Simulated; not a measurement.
TiNi under changes of volume

One of the cells (13.340 Å³/atom); the others are scaled copies at fixed shape and fractional positions:

```
Ni Ti
1.0
     2.98807    0.00000    0.00000
     0.00000    2.98807    0.00000
     0.00000    0.00000    2.98807
Ni Ti
1 1
Direct
  0.00000 0.00000 0.00000
  0.50000 0.50000 0.50000
```

The cell comes from a database or a generator and needn't be the stable form of this composition.

- Program: an electronic-structure code
- Functional: r2SCAN
- Potentials or basis: built-in PAW
- Cutoff: 500 eV (not typed: the program's choice for these potentials)
- k mesh: 9 × 9 × 9
- Occupations: fermi-dirac, width 0.05 eV
- Spin: collinear spin, ferromagnetic start
- Starting moments: [1.0, 1.0] μB

| volume (Å³/atom) | energy over the lowest point (meV/atom) | pressure (GPa) | moment (μB per cell) |
| --- | --- | --- | --- |
| 12.539 | 31.03 | 12.4 | 0.36 |
| 12.806 | 13.85 | 8.0 | 0.47 |
| 13.073 | 3.68 | 4.0 | 0.52 |
| 13.340 | 0.00 | 0.4 | 0.56 |
| 13.606 | ? | ? | ? |
| 13.873 | 9.60 | -5.9 | 0.62 |
| 14.140 | 21.64 | -8.5 | 0.67 |

**Question.** What does the run at 13.606 Å³/atom give?

**Answer.** Energy over the lowest point 2.16 meV/atom; pressure -2.9 GPa; moment 0.59 μB per cell.

Worked out: A Birch-Murnaghan fit of order 3 (a polynomial in V^(-2/3)) to the other rows has its minimum at 13.37 Å³/atom with B0 = V·E''(V) = 172 GPa and B' = 4.2. It gives 2.18 meV/atom at 13.606 Å³/atom, against the run's 2.16, and -dE/dV = -2.9 GPa, against -2.9. A parabola through the other rows of the moment, of slope 0.134 μB per Å³/atom there, gives 0.61 μB, against the run's 0.59.

Energies are extrapolated to zero smearing.

Caveats: the magnetic or orbital state may not be the lowest; the PAW data sets come from PBE, with cores solved anew for the run's functional, which leaves a small shift of forces and pressure.

Timing: 7 timed runs behind this (r2SCAN single point; inputs of 2 atoms) took 8.8 to 29 s of wall time each (median 9.8 s), on 2 threads of Arm Neoverse V1. Launch command: `dft run input.yaml --threads 2 --pin off --max-ram 5632MiB --backend cpu --events-out ev --progress --plain --runs-dir out`. The hosts were shared, and the program was a development build.
